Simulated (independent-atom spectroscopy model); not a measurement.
**HfAs: microprobe k-ratios**

Material: HfAs, density 10.688 g/cm³ (from a DFT-relaxed cell). k-ratios are calculated against notional pure-element standards by Monte Carlo with 8000 tracks; absorption is included, secondary fluorescence is not, and H to Be give no line.

Input settings:

```yaml
task: "epma"
elements: ["Hf", "As"]
counts: [1, 1]
density: 10.688   # g/cm^3
beam_energy: 10.0   # keV
take_off_angle: 40   # deg
```

Beam 10 keV at normal incidence, take-off angle 40°.

| line | mass share (%) | k-ratio | k / mass fraction | escaping fraction | mean depth (nm) |
| --- | --- | --- | --- | --- | --- |
| Hf Mα | 70.4 | 0.582 | 0.83 | 0.74 | 87 |
| As Lα | 29.6 | 0.308 | 1.04 | 0.78 | 90 |

Run: 0.43 s of CPU time on 1 thread of Intel(R) Xeon(R) Processor @ 2.60GHz (shared host), peak memory 0.87 GiB. The time includes the standards where they had not yet been cached.
